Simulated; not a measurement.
input.yaml

```yaml
crystal:
  lattice:
    - [4.4850546799, 0.0, 0.0]
    - [0.0, 4.4850546799, 0.0]
    - [0.0, 0.0, 7.3897142287]
  atoms:
    - { symbol: Ba, position: [0.5, 0.0, 0.1900850992] }
    - { symbol: Ba, position: [0.0, 0.5, 0.8099149008] }
    - { symbol: Br, position: [0.5, 0.0, 0.6500108753] }
    - { symbol: Br, position: [0.0, 0.5, 0.3499891247] }
    - { symbol: F, position: [0.0, 0.0, 0.0] }
    - { symbol: F, position: [0.5, 0.5, 0.0] }
basis:
  ecutwfc: 420
kpoints:
  mp_grid: { grid: [6, 6, 4] }
hamiltonian:
  xc: lda
scf:
  occupations: { method: gaussian, width: 0.02 }
output:
  forces: true
  stress: true
  eigenvalues: true
relax:
  adjacent_minimum: "off"
  f_tol: 0.01
  max_steps: 30
  cell: { stress_tol: 0.1, fix: [volume] }
```

Launched with
```bash
dft run input.yaml --threads 1 --pin off --max-ram 2560MiB --backend cpu --events-out ev --progress --plain --runs-dir out
```

Computed with DFT LDA, scalar-relativistic, plane waves, PAW.

From the run's log, abridged (final results; tables in files aren't shown):

```
SCF 4 converged in 4 iterations: F = -18547.851882 eV  dr2 = 1.92e-10
SCF converged after 4 iterations
Free energy (F): -18547.851882 eV
Harris-Foulkes:  -18547.851882 eV  (|F-HF|=1.35e-10)
Internal energy: -18547.851882 eV  (E = F + TS)
E sigma→0 (E₀):  -18547.851882 eV
Fermi energy:    7.104081 eV
--- Per-component energies (eV) ---
  E_band       = -169.541981
  E_kinetic    = 1017.967277
  E_local      = -2555.090896  (includes V_loc(G=0)·N_el)
  E_nonlocal   = 414.685584
  E_hartree    = 938.006801
  E_xc         = -1015.864783
  E_vxc        = -687.995829  (∫ρ·V_xc dr)
  E_paw        = -14811.302682  (= ΣΔE_a)
  E_vpaw       = -235.126043  (= ΣTr[D̂ρ^β])
  E_aug_tail   = 0.004049  (compensation charges beyond the density's cutoff)
  E_ewald      = -2537.461790
  E_core_change = 1.204557  (= ΣΔE_core)
  E_smearing   =  0.000000  (= −TS)
--- Forces (eV/Å), atoms counted from 1 ---
  atom   1  Ba     0.00000000     0.00000000     0.00243870
  atom   2  Ba     0.00000000     0.00000000    -0.00243870
  atom   3  Br     0.00000000     0.00000000     0.00784276
  atom   4  Br     0.00000000     0.00000000    -0.00784276
  atom   5  F      0.00000000     0.00000000     0.00000000
  atom   6  F      0.00000000     0.00000000     0.00000000
--- Stress (GPa, compression-positive) ---
       -2.543975       0.000000       0.000000
        0.000000      -2.543975       0.000000
        0.000000       0.000000      -2.469206
  P = ⅓ Tr σ = -2.5191 GPa (-25.191 kbar)
--- Band table (eV; the first three rows and the last of 30) ---
  k-point 0: bands = ["-20.3013", "-20.0977", "-16.0673", "-16.0568", "-8.0971", "-7.7327", "-5.5488", "-5.5488", "-5.2084", "-5.2084", "-5.1973", "-5.0712", "1.4848", "1.6017", "1.7305", "1.7305", "2.1790", "2.1790", "3.4880", "3.9671", "3.9671", "4.7283", "4.7788", "4.7788", "9.4293", "9.8791", "10.6757", "11.0443", "11.0924", "11.8674"]
  k-point 1: bands = ["-20.2999", "-20.0992", "-16.0673", "-16.0567", "-8.1193", "-7.7187", "-5.5432", "-5.5432", "-5.2148", "-5.2148", "-5.1877", "-5.0499", "1.4514", "1.6003", "1.7380", "1.7380", "2.1601", "2.1601", "3.5316", "4.0156", "4.0156", "4.4686", "4.7470", "4.7470", "9.6097", "10.3334", "10.7233", "11.1458", "11.1533", "12.0415"]
  k-point 2: bands = ["-20.2984", "-20.1007", "-16.0672", "-16.0566", "-8.1397", "-7.7065", "-5.5374", "-5.5374", "-5.2215", "-5.2215", "-5.1771", "-5.0294", "1.4166", "1.5993", "1.7463", "1.7463", "2.1408", "2.1408", "3.6320", "4.0686", "4.0686", "4.1724", "4.7105", "4.7105", "10.0467", "10.1627", "10.9250", "11.2322", "11.5099", "11.8984"]
  k-point 29: bands = ["-20.0993", "-20.0993", "-16.2356", "-16.2356", "-7.8421", "-7.8421", "-5.5322", "-5.5322", "-5.4199", "-5.4199", "-5.1933", "-5.1933", "1.5093", "1.5093", "2.1040", "2.1040", "2.2852", "2.2852", "3.2273", "3.2273", "4.1170", "4.1170", "4.4400", "4.4400", "11.5352", "11.5352", "11.7925", "11.7925", "12.7746", "12.7746"]
--- Relaxed structure (3 steps of the walk, 2 accepted, 1 SCFs on fresh bases) ---
  F+E_penalty+E_count = -18547.85188190 eV   max|allowed force component| = 7.843e-3 eV/Å   (the final SCF, on the basis selected at the relaxed cell)
  cell:  # Å, volume = 148.6494 Å³
    - [4.48042270, 0.0, 0.0]
    - [0.0, 4.48042270, 0.0]
    - [0.0, 0.0, 7.40500147]
  atoms:
    - { symbol: Ba, position: [0.5, 0.0, 0.18795186] }
    - { symbol: Ba, position: [0.0, 0.5, 0.81204813] }
    - { symbol: Br, position: [0.5, 0.0, 0.65145915] }
    - { symbol: Br, position: [0.0, 0.5, 0.34854084] }
    - { symbol: F, position: [0.0, 0.0, 0.0] }
    - { symbol: F, position: [0.5, 0.5, 0.0] }
```

The relaxation met its thresholds.

Time: 30 s on 1 thread of Arm Neoverse V2 (shared host), peak memory 0.41 GiB.